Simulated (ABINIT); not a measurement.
GaP:

```
CELL_PARAMETERS angstrom
1.94302 1.12180 6.43081
-1.94302 1.12180 6.43081
0.00000 -2.24360 6.43081
ATOMIC_POSITIONS crystal
Ga 0.56463 0.56463 0.56463
Ga 0.43537 0.43537 0.43537
P 0.94261 0.94261 0.94261
P 0.05739 0.05739 0.05739
```

Measurements of this composition are mostly on another form, of space group No. 216.

```yaml
Program: ABINIT 10.8.3 (patched build)
Task: single point
Functional: PBE
Potentials_or_basis: JTH PAW PBE v2.0
Cutoff: 544 eV
k_mesh: 8 × 8 × 8
Occupations: fermi-dirac, width 0.05 eV
Spin: no spin polarisation
```

On this cell: pressure 0.1 GPa; largest force 0.060 eV/Å; band gap on the k mesh 0.83 eV, indirect (least direct gap 1.13 eV).

The same run follows on a disturbed copy (atoms moved at random, drawn with an rms of 0.05 Å):

```
Ga P
1.0
     1.94302    1.12180    6.43081
    -1.94302    1.12180    6.43081
     0.00000   -2.24360    6.43081
Ga P
2 2
Direct
  0.55157 0.56881 0.57329
  0.42127 0.42656 0.44709
  0.93659 0.95053 0.93571
  0.05303 0.06042 0.06000
```

Task: What does the disturbed cell give?

Result: The energy moves by +14.4 meV/atom; pressure 0.2 GPa; largest force 0.920 eV/Å; band gap on the k mesh 0.83 eV, indirect (least direct gap 0.98 eV).

Forces on the atoms (eV/Å):
```
Ga   0.068  0.360 -0.545
Ga  -0.042  0.424  0.815
P   -0.050 -0.392  0.365
P    0.024 -0.393 -0.634
```

Stress tensor (GPa, compression positive):
```
 0.91  0.09 -0.09
 0.09  1.01  0.10
-0.09  0.10 -1.30
```

A k mesh can miss the band edges.

Time and hardware: of two timed runs behind this (PBE single point; inputs of 4 atoms), the shorter took 5.4 min of wall time and the longer 27 min, on one thread of Arm Neoverse V1. Launch command: `abinit run.abi > log 2>&1`. The hosts were shared with other jobs.
